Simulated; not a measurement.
## Li2Se: the effect of functional

The system is Li2Se.

```
CELL_PARAMETERS angstrom
0.00000 2.94121 2.94121
2.94121 0.00000 2.94121
2.94121 2.94121 0.00000
ATOMIC_POSITIONS crystal
Se 0.00000 0.00000 0.00000
Li 0.75000 0.75000 0.75000
Li 0.25000 0.25000 0.25000
```

The cell isn't the ideal one: volume scaled by 0.94.

Alike in all runs:

| Property | Result |
| --- | --- |
| Program | unnamed code |
| Task | single point |
| Potentials or basis | all-electron LAPW, scalar-relativistic |
| Basis error allowed | 0.002 eV/atom |
| k mesh | 8 × 8 × 8 |
| Occupations | fermi-dirac, width 0.05 eV |
| Spin | no spin polarisation |

```tsv
functional	cutoff	gap on the mesh (eV)	pressure (GPa)
LDA	160 eV (chosen from the basis error)	2.76	-0.6
PBEsol	159 eV (chosen from the basis error)	2.79	1.2
r2SCAN	159 eV (chosen from the basis error)	?	?
```

Task: What does the run with functional r2SCAN give?

Result: gap on the mesh 3.44 eV; pressure 2.0 GPa.

A k mesh can miss the band edges.

Wall time of the runs with 3 atoms in the input: PBEsol single point, 1.9 s on 2 threads of Arm Neoverse V2; LDA single point, 2.2 s on 2 threads of Arm Neoverse V1; r2SCAN single point, 2.9 s on 2 threads of Arm Neoverse V1. Each time covers all that its run computed. The hosts were shared, and the program was a development build.
